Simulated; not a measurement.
LuPb$_{2}$, DFT, PBEsol, PAW with the program's default frozen-core files, scalar-relativistic, run on 1 thread of Intel(R) Xeon(R) Platinum 8488C (Sapphire Rapids) on a shared host.

The cell comes from COD entry 1522501, which wasn't checked; take it as a given geometry. The listed cell was then made from it by scaling, straining or moving an atom.

Command: `dft run input.yaml --threads 1 --pin off --max-ram 4096MiB --backend cpu --events-out ev --progress --plain --runs-dir out`

```yaml
crystal:
  lattice:
    - [-1.89511525, 1.82951525, 6.56]
    - [1.82951525, -1.89511525, 6.56]
    - [1.87658475, 1.87658475, -6.5785305]
  atoms:
    - { symbol: Lu, position: [0.0, 0.0, 0.0] }
    - { symbol: Pb, position: [0.333, 0.333, 0.0] }
    - { symbol: Pb, position: [0.667, 0.667, 0.0] }
kpoints:
  mp_grid: { grid: [12, 12, 12] }
scf:
  occupations: { method: fermi_dirac, width: 0.05 }
hamiltonian:
  xc: pbesol
  pseudopotentials: { kind: paw }
output:
  forces: true
  stress: true
  eigenvalues: true
  efg: { contact_densities: true }
  write_density: true
  write_potential: true
  elf: true
  volumetric_format: npy
```

**Question.** How large is the problem that the program sets up?

**Answer.** 476 irreducible k-points, 1763 plane waves at Γ, 32 bands.

**Question.** Estimate the wall time and the peak memory.

**Answer.** 2.3 min of wall time for 8 SCF iterations, with a peak of 1.2 GiB. Times on shared machines scatter by tens of per cent.
